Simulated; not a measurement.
## One structure, 5 elements: LiH, NaH, KH, RbH, CsH

Plane-wave DFT with scalar-relativistic PAW potentials, cutoff 420 eV, Γ-centred meshes chosen by cell and gap, Gaussian smearing with energies taken to zero width. Every cell was relaxed (cell and atoms) in a run of its own, within the symmetry of its start. Functional: PBE.

All members share space group Fm-3m and the same sites; only the element on one set of sites changes (Li, Na, K, Rb, Cs). Members needn't be the stable form of their composition. Energies over the elements, where given, are against the elements' standard states in the same functional (H₂, N₂, O₂ and halogens uncorrected, Hg as a solid). The first member:

Space group Fm-3m (No. 225). a = 4.007 Å, b = 4.007 Å, c = 4.007 Å, α = 90.00°, β = 90.00°, γ = 90.00°
```
atom site symmetry x y z
  Li    4a m-3m  0.0000  0.0000  0.0000
   H    4b m-3m  0.5000  0.0000  0.0000
```

| compound | V (Å³/atom) | a (Å) | gap on mesh (eV) | energy over elements (eV/atom) |
| --- | --- | --- | --- | --- |
| LiH | 8.04 | 4.007 | 2.98 | -0.417 |
| NaH | 14.09 | 4.831 | 3.76 | -0.196 |
| RbH | 27.60 | 6.044 | 2.92 | -0.160 |
| CsH | 33.28 | 6.433 | 2.36 | -0.161 |

Q: Predict the member with K.

A: V (Å³/atom) 23.11, a (Å) 5.697, gap on mesh (eV) 3.43, energy over elements (eV/atom) -0.201. Interpolating linearly in period between Na and Rb would give 20.85 Å³/atom (9.8 % too small) and a gap of 3.34 eV, with -0.178 eV/atom over the elements. Over the whole series the volume grows at each step down the group; the gap has no steady trend; binding against the elements is strongest for Li.

Spin-orbit coupling is left out, which matters for the bands of heavy elements.

Time and hardware: 11 timed runs behind this took 1.8 to 4.6 s of wall time each (median 3.3 s), on 1 to 2 threads of Arm Neoverse V1 or Arm Neoverse V2 (where recorded). Some hosts were shared with other jobs. The program was a development build.
